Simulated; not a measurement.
An input (plane waves, PAW) for CdF2 that has something wrong with it:

```yaml
crystal:
  lattice:
    - [0.0, 2.7407038107, 2.7407038107]
    - [2.7407038107, 0.0, 2.7407038107]
    - [2.7407038107, 2.7407038107, 0.0]
  atoms:
    - { symbol: Cd, position: [0.0, 0.0, 0.0] }
    - { symbol: F, position: [0.25, 0.25, 0.25] }
    - { symbol: F, position: [0.75, 0.75, 0.75] }
basis:
  ecutwfc: "520 ev"
  ecutrho_ratio: 4
kpoints:
  mp_grid: { grid: [12, 12, 12] }
hamiltonian:
  xc: pbe
scf:
  occupations: { method: gaussian, width: 0.05 }
  max_iter: 60
output:
  forces: true
  stress: true
```

Launched as:
```sh
dft run input.yaml --threads 4 --pin off --max-ram 7168MiB --backend cpu --events-out ev --progress --plain --runs-dir out
```

Q: What is wrong with it?

A: A cutoff in the wrong unit. Against the sound input: basis.ecutwfc: 420 → "520 ev" (the cap on iterations is only a precaution).

What the program printed:

```
Error: YAML parse error: error: line 11 column 12: unknown unit factor `ev` — a unit is read by its exact case: `eV` is a unit here, `ev` is not
  --> <input>:11:12
   |
```

The input was refused before any iteration. Cost: 0.02 s on 4 threads of AMD EPYC 9R45 96-Core Processor (Zen 5) (shared host), peak memory 0.03 GiB. The run before the change (PBE, 420 eV, 12×12×12 mesh) gave:

| run | P (GPa) | gap on the mesh (eV) | cell moment (μB) | largest force component (eV/Å) |
| --- | --- | --- | --- | --- |
| sound | 0.0 | 2.92 | – | 0.000 |

The chain of runs began from a cell as deposited in COD, expanded in volume.

Of that run: Kohn–Sham gaps of semilocal functionals lie under measured ones, often by a third or more.
